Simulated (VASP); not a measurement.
Crystal: TiBr3.

```xyz
8
Lattice="6.4240 0.0000 0.0000 3.2073 5.5822 0.0000 3.1936 1.8587 6.2214" Properties=species:S:1:pos:R:3 pbc="T T T"
Ti    8.0017    6.4642    6.2127
Ti    4.8233    0.9767    0.0087
Br    5.9050    6.5652    4.7177
Br    6.9199    0.8757    1.5037
Br    3.8033    2.7949    1.5130
Br    9.0216    4.6460    4.7083
Br    6.9187    4.7096    1.5037
Br    5.9063    2.7313    4.7177
```

Base run:

| Quantity | Value |
| --- | --- |
| Program | VASP 6.6.1 |
| Functional | PBEsol |
| Potentials or basis | VASP PAW PBE potentials, release 64 (Ti_sv, Br) |
| Cutoff | 450 eV |
| k mesh | 4 × 4 × 4 |
| Occupations | gaussian, width 0.05 eV |
| Spin | collinear spin, ferromagnetic start |
| Starting moments | [1.0, -0.4, 0.0, 0.0, 0.0, 0.0, 0.0, 0.0] μB |
| Hubbard terms | Ti d U = 3 eV |

Its results: band gap on the k mesh 1.39 eV, indirect (least direct gap 1.43 eV); pressure -0.1 GPa; net moment 2.00 μB per cell; site moments Ti +0.91; Br -0.02, -0.01 μB; largest force 0.392 eV/Å.

The run is repeated on the same cell with these changes: moments at the start from [1.0, -0.4, 0.0, 0.0, 0.0, 0.0, 0.0, 0.0 to [0.5, 0.5, 0.0, 0.0, 0.0, 0.0, 0.0, 0.0]. What comes out?

Band gap on the k mesh 1.14 eV, indirect (least direct gap 1.21 eV); pressure -0.1 GPa; net moment 2.00 μB per cell; site moments Ti +0.92; Br -0.02, -0.01 μB; largest force 0.288 eV/Å.

Caveats: the PAW data sets were made with another functional, which shifts forces and pressure a little.

A k mesh can miss the band edges.

Run times: of two timed runs behind this (PBEsol+U single point; inputs of 8 atoms), the shorter took 25 min of wall time and the longer 30 min, on one MPI rank of Intel Xeon Platinum 8559C (Emerald Rapids). Launch command: `mpirun -np 1 vasp_std > vasp.out`. The hosts were shared, so the times are rough.
